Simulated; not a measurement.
How far is PAW off for YGa2?

```
Y Ga
1.0
     4.18274    0.00000    0.00000
    -2.09137    3.62236    0.00000
     0.00000    0.00000    4.08440
Y Ga
1 2
Direct
  0.00000 0.00000 0.00000
  0.33333 0.66667 0.50000
  0.66667 0.33333 0.50000
```

Atom numbers follow the list: Y1, Ga2, Ga3.

The cell comes from COD entry 1523309, which wasn't checked; take it as a given geometry. The listed cell was then made from it by scaling, straining or moving an atom.

Spin polarisation is left out, and whether a magnetic state lies lower isn't shown here.

Methods: DFT, LDA, PAW with the program's default frozen-core files, scalar-relativistic; DFT, LDA, all-electron LAPW, scalar-relativistic.

For PAW: a Γ-centred 11×11×10 k mesh, Fermi–Dirac smearing of 0.03 eV, cutoff 420 eV, no spin polarisation; the PAW files were made with PBE, and the program remakes their frozen cores for this functional. LAPW targets a basis error of 1 meV/atom. The runs share mesh, smearing and spin set-up. Plane-wave (PAW) pressures include the program's estimate of the Pulay term.

Stress and pressure are positive in compression.

The change that made this cell: volume scaled by 0.98.

PAW results:

```tsv
quantity	PAW
pressure (GPa)	-4.35
stress xx (GPa)	-4.79
stress zz (GPa)	-3.47
```

Problem. What does all-electron LAPW give for the same quantities?

Solution. 
```json
{"quantity": "pressure (GPa)", "LAPW": "-4.34"}
{"quantity": "stress xx (GPa)", "LAPW": "-4.78"}
{"quantity": "stress zz (GPa)", "LAPW": "-3.46"}
```

Run times: of two timed runs behind this (inputs of 3 atoms), the shorter took 9.9 s of wall time and the longer 86 s, on one thread of Arm Neoverse V2. Launch command: `dft run input.yaml --threads 1 --pin off --max-ram 4096MiB --backend cpu --events-out ev --progress --plain --runs-dir out`. The hosts were shared with other jobs. The program was a development build.
